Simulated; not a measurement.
Input for the program (plane-wave DFT, PAW):

```yaml
crystal:
  lattice:
    - [6.112085104, 0.059608, 0.0]
    - [0.037023, 3.778604403, 0.0]
    - [0.0, 0.0, 6.699516337]
  atoms:
    - { symbol: Sb, position: [0.2009024171, 0.2523229667, 0.5822150023] }
    - { symbol: Sb, position: [0.300340355, 0.7457079099, 0.0770463286] }
    - { symbol: Sb, position: [0.7009024171, 0.2523229667, 0.9177849977] }
    - { symbol: Sb, position: [0.800340355, 0.7457079099, 0.4229536714] }
    - { symbol: Ru, position: [0.0037804211, 0.2447073745, 0.2017274437] }
    - { symbol: Ru, position: [0.4949768068, 0.7572617488, 0.7087552777] }
    - { symbol: Ru, position: [0.5037804211, 0.2447073745, 0.2982725563] }
    - { symbol: Ru, position: [0.9949768068, 0.7572617488, 0.7912447223] }
basis:
  ecutwfc: 420
kpoints:
  mp_grid: { grid: [6, 8, 6] }
hamiltonian:
  xc: pbe
scf:
  occupations: { method: gaussian, width: 0.1 }
output:
  forces: true
  stress: true
  eigenvalues: true
  populations: true
  write_density: true
  write_potential: true
  elf: true
  volumetric_format: npy
```

Launched with
```bash
dft run input.yaml --threads 1 --pin off --max-ram 2560MiB --backend cpu --events-out ev --progress --plain --runs-dir out
```

These are results of an electronic-structure code, DFT PBE, scalar-relativistic, plane waves, PAW, not measurements.

Abridged output (final results; tables in files aren't shown):

```
SCF 1 converged in 7 iterations: F = -49453.349625 eV  dr2 = 2.60e-8
SCF converged after 7 iterations
Free energy (F): -49453.349625 eV
Harris-Foulkes:  -49453.349625 eV  (|F-HF|=1.41e-8)
Internal energy: -49453.314126 eV  (E = F + TS)
E sigma→0 (E₀):  -49453.331876 eV
Entropy (-TS):   -0.035500 eV (-4.437 meV/atom)
Fermi energy:    15.919005 eV
--- Per-component energies (eV) ---
  E_band       = -945.229706
  E_kinetic    = 2898.031904
  E_local      = -11778.948739  (includes V_loc(G=0)·N_el)
  E_nonlocal   = 2842.950039
  E_hartree    = 4663.913246
  E_xc         = -1315.762609
  E_vxc        = -1342.232118  (∫ρ·V_xc dr)
  E_paw        = -32161.962652  (= ΣΔE_a)
  E_vpaw       = -2892.855034  (= ΣTr[D̂ρ^β])
  E_aug_tail   = -0.000697  (compensation charges beyond the density's cutoff)
  E_ewald      = -14601.534617
  E_smearing   = -0.035500  (= −TS)
--- Forces (eV/Å), atoms counted from 1 ---
  atom   1  Sb     0.00615810     0.02640057    -0.27551056
  atom   2  Sb    -0.04817784     0.06282125     0.17186888
  atom   3  Sb     0.00615810     0.02640057     0.27551056
  atom   4  Sb    -0.04817784     0.06282125    -0.17186888
  atom   5  Ru     0.02175068     0.05889205     0.10991368
  atom   6  Ru     0.02026986    -0.14811295    -0.15072179
  atom   7  Ru     0.02175068     0.05889205    -0.10991368
  atom   8  Ru     0.02026986    -0.14811295     0.15072179
--- Stress (GPa, compression-positive) ---
       -6.013120      -1.905413       0.000000
       -1.905413      -2.699899       0.000000
        0.000000       0.000000      -3.456852
  P = ⅓ Tr σ = -4.0566 GPa (-40.566 kbar)
--- Band table (eV; the first three rows and the last of 104) ---
  k-point 0: bands = ["-55.9918", "-55.9825", "-55.9752", "-55.9667", "-26.1873", "-26.1583", "-26.0583", "-26.0413", "-26.0310", "-26.0309", "-26.0080", "-26.0044", "-25.9982", "-25.9976", "-25.9598", "-25.9541", "-13.0192", "-13.0185", "-12.9992", "-12.9967", "-12.9755", "-12.9734", "-12.9585", "-12.9544", "-12.9503", "-12.9480", "-12.9450", "-12.9420", "-12.9404", "-12.9387", "-12.9314", "-12.9297", "-12.9275", "-12.9246", "-12.9216", "-12.9131", "3.9415", "5.9935", "6.5883", "7.0514", "10.2400", "10.2554", "12.0837", "12.3125", "12.3469", "12.5175", "12.5662", "12.8133", "13.1164", "13.4694", "13.9846", "14.2048", "14.4503", "14.6658", "14.7370", "14.8413", "15.0787", "15.1353", "15.2283 ...
  k-point 1: bands = ["-55.9918", "-55.9825", "-55.9752", "-55.9667", "-26.1872", "-26.1584", "-26.0582", "-26.0412", "-26.0316", "-26.0300", "-26.0080", "-26.0039", "-26.0001", "-25.9961", "-25.9599", "-25.9545", "-13.0190", "-13.0183", "-12.9988", "-12.9966", "-12.9754", "-12.9735", "-12.9575", "-12.9546", "-12.9506", "-12.9481", "-12.9446", "-12.9425", "-12.9409", "-12.9383", "-12.9316", "-12.9297", "-12.9279", "-12.9251", "-12.9212", "-12.9134", "4.0294", "5.7082", "6.7328", "7.0461", "10.0092", "10.8479", "11.7934", "12.2964", "12.3826", "12.5017", "12.5498", "12.8952", "13.1838", "13.4427", "14.0447", "14.1318", "14.2621", "14.5968", "14.6447", "14.7464", "15.0484", "15.1183", "15.1569 ...
  k-point 2: bands = ["-55.9918", "-55.9826", "-55.9751", "-55.9668", "-26.1870", "-26.1587", "-26.0582", "-26.0410", "-26.0320", "-26.0292", "-26.0073", "-26.0035", "-26.0021", "-25.9950", "-25.9598", "-25.9555", "-13.0187", "-13.0181", "-12.9979", "-12.9966", "-12.9753", "-12.9735", "-12.9554", "-12.9546", "-12.9511", "-12.9484", "-12.9443", "-12.9433", "-12.9416", "-12.9379", "-12.9318", "-12.9292", "-12.9291", "-12.9262", "-12.9203", "-12.9143", "4.2856", "5.1985", "6.8942", "7.0273", "10.1371", "11.1655", "11.6799", "12.2562", "12.4509", "12.4636", "12.6204", "13.0260", "13.2711", "13.5452", "13.7550", "13.9913", "14.1554", "14.2481", "14.3136", "14.8382", "14.8806", "15.2074", "15.3212 ...
  k-point 103: bands = ["-55.9865", "-55.9865", "-55.9707", "-55.9707", "-26.1220", "-26.1220", "-26.0995", "-26.0995", "-26.0441", "-26.0441", "-26.0233", "-26.0233", "-25.9884", "-25.9884", "-25.9616", "-25.9616", "-13.0104", "-13.0104", "-13.0019", "-13.0019", "-12.9674", "-12.9674", "-12.9572", "-12.9572", "-12.9469", "-12.9469", "-12.9455", "-12.9455", "-12.9316", "-12.9316", "-12.9274", "-12.9274", "-12.9215", "-12.9215", "-12.9138", "-12.9138", "6.4610", "6.4610", "6.6049", "6.6049", "10.5472", "10.5472", "10.5728", "10.5728", "12.7688", "12.7688", "12.7987", "12.7987", "13.1041", "13.1041", "13.1658", "13.1658", "14.4371", "14.4371", "14.4655", "14.4655", "15.3400", "15.3400", "15.40 ...
--- Löwdin populations: 8 sites ---
  site symbol q [e]
     0     Sb     14.6841
     1     Sb     14.6967
     2     Sb     14.6841
     3     Sb     14.6967
     4     Ru     16.1602
     5     Ru     16.1730
     6     Ru     16.1602
     7     Ru     16.1730
  spilling = 0.004614 (of n_electrons = 124.000000)
```

The calculation finished and met its thresholds.

The run took 2.7 min on 1 thread of Arm Neoverse V2, with other jobs on the host, peak memory 1 GiB.